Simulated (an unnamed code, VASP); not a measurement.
**ZrS: VASP beside the unnamed code**

The input INCAR:

```
PREC = Accurate ; ENCUT = 520
EDIFF = 1E-7 ; ISMEAR = -1
SIGMA = 0.05 ; LREAL = F
LASPH = T ; NELM = 60
ALGO = Normal ; ISIF = 2
LWAVE = F ; LCHARG = F
GGA = PE ; NBANDS = 16
```

File KPOINTS:

```
Automatic mesh
0
Gamma
  9 9 9
```

The input POSCAR:

```
ZrS
1.0
    0.0000000000      2.5714135354      2.5714135354
    2.5714135354      0.0000000000      2.5714135354
    2.5714135354      2.5714135354      0.0000000000
Zr S
1 1
Direct
    0.0000000000      0.0000000000      0.0000000000
    0.5000000000      0.5000000000      0.5000000000
```

Contents of input.yaml:

```yaml
crystal:
  lattice:
    - [0.0, 2.5714135354, 2.5714135354]
    - [2.5714135354, 0.0, 2.5714135354]
    - [2.5714135354, 2.5714135354, 0.0]
  atoms:
    - { symbol: Zr, position: [0.0, 0.0, 0.0] }
    - { symbol: S, position: [0.5, 0.5, 0.5] }
hamiltonian:
  xc: pbe
  pseudopotentials: { kind: paw }
kpoints:
  mp_grid: { grid: [9, 9, 9] }
scf:
  occupations: { method: fermi_dirac, width: 0.05 }
output:
  forces: true
  stress: true
  eigenvalues: true
```

Change from the starting cell: volume scaled by 0.94.

Alike in both runs: task single point; functional PBE; k mesh 9 × 9 × 9; occupations fermi-dirac, width 0.05 eV; no spin polarisation.

|  | VASP | unnamed code |
| --- | --- | --- |
| version | VASP 6.6.1 | unnamed code |
| potentials or method | VASP PAW PBE potentials, release 64 (Zr_sv, S) | unnamed-code PAW |
| plane-wave cutoff (eV) | 520 | 420 |
| valence electrons in the cell | 18 | 18 |

The unnamed code gave:

```
gap on the k mesh at the Fermi level (eV) : none
pressure (GPa)                            : 7.3
```

Q: Estimate VASP's values.

A: gap on the k mesh at the Fermi level (eV): none; pressure (GPa): 7.4.

A gap of «none» marks a metal or a gap that the smearing closes. With one functional, cell and mesh, what is left measures potentials, basis and numerics.

Run times:

|  | VASP | unnamed code |
| --- | --- | --- |
| wall time | not given | 2.2 s |
| run on | 1 core | 1 thread |
| processor | Intel Xeon Platinum 8488C (Sapphire Rapids) | Intel Xeon at 2.3 GHz |
| launch command | `mpirun -np 1 vasp_std > vasp.out` | `dft run input.yaml --threads 1 --pin off --max-ram 3584MiB --backend cpu --events-out ev --progress --plain --runs-dir out` |

Each run was timed once on a host shared with other jobs, which can slow it. A run may also have computed things that aren't shown. The unnamed code was a development build.
